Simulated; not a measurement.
**Mg2Ge under changes of volume**

One of the cells (21.621 Å³/atom); the others are scaled copies at fixed shape and fractional positions:

```
CELL_PARAMETERS angstrom
0.00000 3.18900 3.18900
3.18900 0.00000 3.18900
3.18900 3.18900 0.00000
ATOMIC_POSITIONS crystal
Ge 0.00000 0.00000 0.00000
Mg 0.75000 0.75000 0.75000
Mg 0.25000 0.25000 0.25000
```

- Program: an electronic-structure code
- Functional: PBEsol
- Potentials or basis: all-electron LAPW, scalar-relativistic
- Cutoff: 195 eV (chosen from the basis error)
- Basis error allowed: 0.001 eV/atom
- k mesh: 7 × 7 × 7
- Occupations: fermi-dirac, width 0.05 eV
- Spin: no spin polarisation

```tsv
volume (Å³/atom)	energy over the lowest point (meV/atom)	pressure (GPa)	gap on the mesh (eV)
20.324	?	?	?
20.756	3.85	1.9	0.19
21.188	0.39	0.7	0.21
21.621	0.00	-0.4	0.22
22.053	2.38	-1.4	0.24
22.486	7.28	-2.2	0.25
22.918	14.41	-3.0	0.27
```

Question: What does the run at 20.324 Å³/atom give?

Answer: Energy over the lowest point 10.70 meV/atom; pressure 3.2 GPa; gap on the mesh 0.17 eV.

Worked out: A Birch-Murnaghan fit of order 3 (a polynomial in V^(-2/3)) to the other rows has its minimum at 21.46 Å³/atom with B0 = V·E''(V) = 53 GPa and B' = 4.2. It gives 10.72 meV/atom at 20.324 Å³/atom, against the run's 10.70, and -dE/dV = 3.2 GPa, against 3.2. A straight line through the other rows of the gap, of slope 0.778 eV per unit of ln V, extrapolates to 0.17 eV, against the run's 0.17.

Energies are extrapolated to zero smearing.

Caveats: an odd mesh through Γ misses points on the zone boundary, where band edges often lie. Spin-orbit coupling on Ge is left out.

Run times: 7 timed runs behind this (PBEsol single point; inputs of 3 atoms) took 2.7 to 2.8 s of wall time each (median 2.7 s), on 2 threads of Arm Neoverse V2. Launch command: `dft run input.yaml --threads 2 --pin off --max-ram 8192MiB --backend cpu --events-out ev --progress --plain --runs-dir out`. The hosts were shared, and the program was a development build.
